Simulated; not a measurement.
**GaS (P6_3/mmc): cell relaxations under several functionals in Python**

The task is cell relaxations under several functionals, for GaS (P6_3/mmc).

Computed with the Python package of the program. The levels of theory stand in the script.

### 1 Starting point

It takes space group P6_3/mmc (No. 194, hexagonal). Conventional cell: a = 3.585 Å, b = 3.585 Å, c = 15.500 Å, α = 90.00°, β = 90.00°, γ = 120.00°. Ga (site symmetry 3m) has 3 S at 2.34 Å and 1 Ga at 2.48 Å as nearest neighbours. Around S (site symmetry 3m) lie 3 Ga at 2.34 Å.

The script reads gas.cif:

```cif
data_GaS
_cell_length_a 3.585000
_cell_length_b 3.585000
_cell_length_c 15.500000
_cell_angle_alpha 90.00000
_cell_angle_beta 90.00000
_cell_angle_gamma 120.00000
_symmetry_space_group_name_H-M 'P 1'
_symmetry_Int_Tables_number 1
loop_
_symmetry_equiv_pos_as_xyz
'x, y, z'
loop_
_atom_site_label
_atom_site_type_symbol
_atom_site_fract_x
_atom_site_fract_y
_atom_site_fract_z
Ga1 Ga    0.333333    0.666667    0.170000
Ga2 Ga    0.666667    0.333333    0.670000
Ga3 Ga    0.333333    0.666667    0.330000
Ga4 Ga    0.666667    0.333333    0.830000
S5 S    0.333333    0.666667    0.600000
S6 S    0.666667    0.333333    0.100000
S7 S    0.333333    0.666667    0.900000
S8 S    0.666667    0.333333    0.400000
```

### 2 Script

gas.py reads:

```python
'''Relaxed cell of GaS under several functionals.'''

import dft
from ase.io import read
import numpy as np

def edges_and_angles(cell):
    cell = np.asarray(cell)
    a, b, c = np.linalg.norm(cell, axis=1)
    cosines = cell[1] @ cell[2] / (b * c), cell[0] @ cell[2] / (a * c), cell[0] @ cell[1] / (a * b)
    return (a, b, c, *np.degrees(np.arccos(cosines)))


def main() -> None:
    atoms = read('gas.cif')
    system = dft.Crystal.from_ase(atoms)

    job = (
        system.calculation()
        .basis(41 * dft.Ry)
        .kpoints(density=2.7)  # the mesh must be finer for metals
        .occupations(dft.OccupationsMethod.FIXED)  # whole-number filling, right only where there is a gap
        .relax(cell=True)
    )

    levels = [('pbe', 'd3bj'), ('r2scan', 'none'), ('revpbe', 'd3bj')]
    print('level            a       b       c    alpha   beta  gamma  V/atom  steps')
    for name, dispersion in levels:
        seen = []
        run = job.functional(name, dispersion=dispersion).session().plan()
        res = run.execute(on_event=lambda e: seen.append(e) if e['event'] == 'relax_step' else None)
        cell = res.lattice.cell_ang
        label = name if dispersion == 'none' else f'{name}+{dispersion}'
        print('{:13s} {:7.4f} {:7.4f} {:7.4f} {:6.2f} {:6.2f} {:6.2f}'.format(label, *edges_and_angles(cell)), f'{abs(np.linalg.det(cell)) / len(res.lattice.sites):7.3f} {len(seen):5d}')


if __name__ == '__main__':
    main()
```

### 3 The calls as engine input

The engine receives this input (first run):

```yaml
crystal:
  lattice:
    - [3.585, 0.0, 0.0]
    - [-1.792499999999999, 3.1047010725672126, 0.0]
    - [0.0, 0.0, 15.5]
  atoms:
    - { symbol: Ga, position: [0.333333, 0.666667, 0.17] }
    - { symbol: Ga, position: [0.666667, 0.333333, 0.6699999999999998] }
    - { symbol: Ga, position: [0.333333, 0.666667, 0.33] }
    - { symbol: Ga, position: [0.666667, 0.333333, 0.83] }
    - { symbol: S, position: [0.333333, 0.666667, 0.5999999999999999] }
    - { symbol: S, position: [0.666667, 0.333333, 0.1] }
    - { symbol: S, position: [0.333333, 0.666667, 0.9] }
    - { symbol: S, position: [0.666667, 0.333333, 0.4] }
basis:
  ecutwfc: 557.833418042754
kpoints:
  mp_grid:
    kspacing: 0.37037037037037035
hamiltonian:
  xc: pbe
  dispersion: d3bj
scf:
  occupations:
    method: fixed
relax:
  cell: {}
```

### 4 Launch

Started as:

```bash
$ python gas.py
```

What it wrote:

```text
level            a       b       c    alpha   beta  gamma  V/atom  steps
DeckWarning: the atoms were moved onto the symmetric positions of the space group found under crystal.symmetry.tolerance 1.0e-5 (fractional; no operation is sought that the atoms, as they stand in a round, miss by more than twice it, and no atom is moved by as much as it), and the run uses the moved positions. Before a round's move an operation carried an atom to 3.59e-6 Å from where it should [...]
pbe+d3bj       3.5918  3.5918 15.4407  90.00  90.00 120.00  21.564     5
r2scan         3.5956  3.5956 16.1173  90.00  90.00 120.00  22.556     5
revpbe+d3bj    3.5790  3.5790 15.1173  90.00  90.00 120.00  20.962     7
```

(Warnings from the package without file and line, shortened.)

Wall time 2.9 min (1 thread of Arm Neoverse V2, shared host); peak memory 1.1 GiB.

### 5 Inputs of later runs

The engine's inputs for the other runs:

Run 2, against run 1:

```diff
@@ -21,2 +21,2 @@
-  xc: pbe
-  dispersion: d3bj
+  xc: r2scan
+  dispersion: none
```

Run 3, against run 1:

```diff
@@ -21 +21 @@
-  xc: pbe
+  xc: revpbe
```

Lines on the test bed's own set-up are left out of the output.

### 6 The engine's runs

The 3 runs, in the order started:

```csv
run,functional,dispersion,energy (eV/atom),final volume (Å³/atom),pressure (GPa),gap on the mesh (eV),SCF cycles in all,CPU time (s)
1,pbe,d3bj,-2343.4567,21.56,0.01,1.55,30,38
2,r2scan,none,-2348.8189,22.56,0.00,2.12,36,77
3,revpbe,d3bj,-2346.9427,20.96,0.03,1.46,48,58
```

Totals under unlike functionals or potentials can't be compared directly.

### 7 The relaxation of run 1, step by step

The steps of the relaxation:

```csv
step,energy from step 1 (eV/cell),largest force component (eV/Å),pressure (GPa),volume (Å³)
1,0.0000,0.2467,0.02,172.52
2,-0.0073,0.0360,0.07,173.05
3,-0.0077,0.0138,0.03,172.17
4,-0.0078,0.0004,0.01,172.52
5,-0.0078,0.0004,0.01,172.52
```

Step 1 is the start. Step 5 repeats the geometry before it on a plane-wave basis chosen anew for that cell, so its energy need not be comparable with the rows above.

|  | before | after | change |
| --- | --- | --- | --- |
| a (Å) | 3.585 | 3.592 | +0.2 % |
| b (Å) | 3.585 | 3.592 | +0.2 % |
| c (Å) | 15.500 | 15.441 | -0.4 % |
| volume (Å³/atom) | 21.57 | 21.56 | 0.0 % |
| shortest distance (Å) | 2.337 | 2.341 | +0.2 % |
| space group (0.01 Å) | P6_3/mmc | P6_3/mmc | same |

Forces and stress were held to the start's 24 operations: a distortion of lower symmetry was not tested.

### 8 How the relaxation of run 3 went

Relaxation path:

| step | E - E(step 1) (eV/cell) | largest force component (eV/Å) | pressure (GPa) | volume (Å³) |
| --- | --- | --- | --- | --- |
| 1 | 0.0000 | 0.2809 | -0.55 | 172.52 |
| 2 | -0.0096 | 0.1567 | 0.22 | 164.43 |
| 3 | -0.0045 | 0.3751 | 0.45 | 168.48 |
| 4 | -0.0246 | 0.0097 | -0.02 | 167.36 |
| 5 | -0.0250 | 0.0469 | -0.10 | 167.65 |
| 6 | -0.0254 | 0.0032 | 0.03 | 167.69 |
| 7 | -0.0254 | 0.0032 | 0.03 | 167.69 |

Step 1 is the start. Step 7 repeats the geometry before it on a plane-wave basis chosen anew for that cell, so its energy need not be comparable with the rows above. Step 3 was tried and not accepted.

|  | before | after | change |
| --- | --- | --- | --- |
| a (Å) | 3.585 | 3.579 | -0.2 % |
| b (Å) | 3.585 | 3.579 | -0.2 % |
| c (Å) | 15.500 | 15.117 | -2.5 % |
| volume (Å³/atom) | 21.57 | 20.96 | -2.8 % |
| shortest distance (Å) | 2.337 | 2.337 | 0.0 % |
| space group (0.01 Å) | P6_3/mmc | P6_3/mmc | same |

The run keeps the 24 symmetry operations of the start, so it could not have lowered the symmetry.

### 9 Summary of results

```
       quantity                                          value
  runs compared                                              3
 relaxed volume  20.96 (revpbe d3bj) to 22.56 Å³/atom (r2scan)
gap on the mesh              1.46 (revpbe) to 2.12 eV (r2scan)
```

In words: From smallest to largest: revPBE+D3BJ (20.96 Å³ an atom, -2.8 % against the start), PBE+D3BJ (21.56 Å³ an atom, +0.0 % against the start) and r2SCAN (22.56 Å³ an atom, +4.6 % against the start). The spread is 7.6 % in volume. In run 1, the volume hardly changed, and the space group stayed P6_3/mmc. In run 3, over 4 moves the cell shrank by 2.8 % in volume, and the space group stayed P6_3/mmc.
